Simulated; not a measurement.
NaF: stiffness from a series of strains

```yaml
crystal:
  lattice:
    - [0.00000, 2.32330, 2.32330]
    - [2.32330, 0.00000, 2.32330]
    - [2.32330, 2.32330, 0.00000]
  atoms:
    - { symbol: Na, position: [0.00000, 0.00000, 0.00000] }
    - { symbol: F, position: [0.50000, 0.50000, 0.50000] }
```

Atoms are numbered in the order listed.

The geometry is COD entry 9007459, unchecked; take it as a test cell.

All numbers below come from DFT, LDA, all-electron LAPW, scalar-relativistic.

The runs use a Γ-centred 10×10×10 k mesh, Fermi–Dirac smearing of 0.02 eV, basis error target 0.5 meV/atom, no spin polarisation.

The strain is applied along the Cartesian axes of the cell as listed (the other components stay zero). Fractional coordinates are held (clamped ions).

σ is the change of stress from the unstrained cell, whose pressure is -4.61 GPa (positive in compression); in σ tension is positive, so slopes are stress–strain coefficients at that pressure.

Only quantities that a quadratic follows smoothly over the whole series are listed; rougher ones are left out.

| εzz | σzz (GPa) | σxx (GPa) |
| --- | --- | --- |
| -0.0200 | -1.87 | -0.37 |
| 0.0000 | 0.00 | 0.00 |
| 0.0100 | 0.74 | 0.17 |
| 0.0200 | 1.36 | 0.34 |

Problem. Fit the series and read off the stiffness at zero strain.

Solution. Least-squares fits y = p0 + p1 x + p2 x² to the rows give σzz (GPa): p1 = 80.7, p2 = -630; σxx (GPa): p1 = 17.7, p2 = -34. So C11 = 81 GPa and C12 = 18 GPa, which gives B = (C11 + 2 C12)/3 = 39 GPa.

Problem. One run, at εzz = -0.0100, is withheld. Predict its row.

Solution. The fits give -0.87, -0.18; the run gave -0.86, -0.18.

Cost: 5 timed runs behind this (inputs of 2 atoms) took 6 to 8.7 s of wall time each (median 8.4 s), on one thread of Intel Xeon Platinum 8488C (Sapphire Rapids). Launch command: `dft run input.yaml --threads 1 --pin off --max-ram 3072MiB --backend cpu --events-out ev --progress --plain --runs-dir out`. The hosts were shared, so the times are rough. The program was a development build.
